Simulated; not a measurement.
## Sr₂CdPt₂ (Immm): electronic heat capacity and spin susceptibility from the density of states

The calculation used DFT PBE, scalar-relativistic, plane waves, PAW.

Cutoff 420 eV; k points 10×10×10 on the computed 5-atom cell (Γ-centred); Gaussian smearing, width 0.10 eV; no spin polarisation.

Relaxed cell: Immm, a = 4.581 Å, b = 6.031 Å, c = 9.226 Å, α = 90.00°, β = 90.00°, γ = 90.00°, 5 atoms in the primitive cell.

The density of states at the Fermi level is 2.481 states/eV in the cell of 5 atoms (1 formula unit; both spins, tetrahedra on a 15×15×15 mesh).

Q: What Sommerfeld coefficient and Pauli susceptibility does this give?

A: Per formula unit N(E_F) = 2.481 states/eV. γ = (π²/3) k_B² N(E_F) N_A = 2.357 mJ/(mol K²) per state/eV, so γ = 5.8 mJ/(mol K²), a mole of formula units. χ_P = μ_B² N(E_F) N_A = 3.23×10⁻⁵ emu/mol per state/eV gives 8.0×10⁻⁵ emu/mol. This is the bare band result: a measured γ of the same phase is as a rule larger by a factor 1 + λ from phonons and spin fluctuations, the spin part of χ is larger by the Stoner factor, and a measured χ also holds orbital and core terms. N(E_F) at one energy is sensitive to the mesh where the density of states has sharp peaks.

Spin-orbit coupling is left out, which matters for the bands of heavy elements.

The PBE single point behind this (5 atoms in its input) took 3.8 min of wall time on one thread (processor not recorded). The program was a development build.
